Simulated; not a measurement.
## Which way does AgBr + CsCl ⇌ AgCl + CsBr run?

Plane-wave DFT with scalar-relativistic PAW potentials, cutoff 420 eV, Γ-centred meshes chosen by cell and gap, Gaussian smearing with energies taken to zero width. Every cell was relaxed (cell and atoms) in a run of its own, within the symmetry of its start. Functional: PBEsol.

Total energies hold large constants for each element; a whole number of eV per atom of each element is taken off below, which cancels in a balanced reaction.

```tsv
compound	lowest structure computed	structures tried	V (Å³/atom)	gap on mesh (eV)	E (eV per formula unit, common shift removed)
AgBr	Fm-3m	2	22.83	0.50	-1.2513
CsCl	Fm-3m	2	41.03	4.89	-3.5473
AgCl	Fm-3m	2	20.22	0.72	-0.8051
CsBr	Fm-3m	2	46.41	4.34	-3.8404
```

Task: Work out the reaction energy at 0 K.

Result: ΔE = E(AgCl) + E(CsBr) − E(AgBr) − E(CsCl) = 0.153 eV, or 15 kJ per mole of reaction (38 meV/atom). The left side is lower: Ag takes Br and Cs takes Cl. Pauling's electronegativities (Cs 0.79, Ag 1.93; Br 2.96, Cl 3.16) would pair Cs with Cl, the most ionic bond; the result follows that. All four are computed as solids; where they are solids at ordinary conditions entropy changes little. A lower structure that wasn't tried would shift the value, and mixed crystals may lie lower than either side. This functional puts CsCl lowest in Fm-3m, which isn't its usual phase at room temperature. This functional puts CsBr lowest in Fm-3m, which isn't its usual phase at room temperature.

Spin-orbit coupling is left out, which matters for the bands of heavy elements.

Time and hardware: 4 timed runs behind this (PBEsol cell relaxation; inputs of 2 to 6 atoms) needed 2.8 to 9.2 s of wall time each, on 1 to 2 threads of Arm Neoverse V2 or Intel Xeon 6975P-C (Granite Rapids), where recorded. Some hosts were shared with other jobs. The program was a development build.
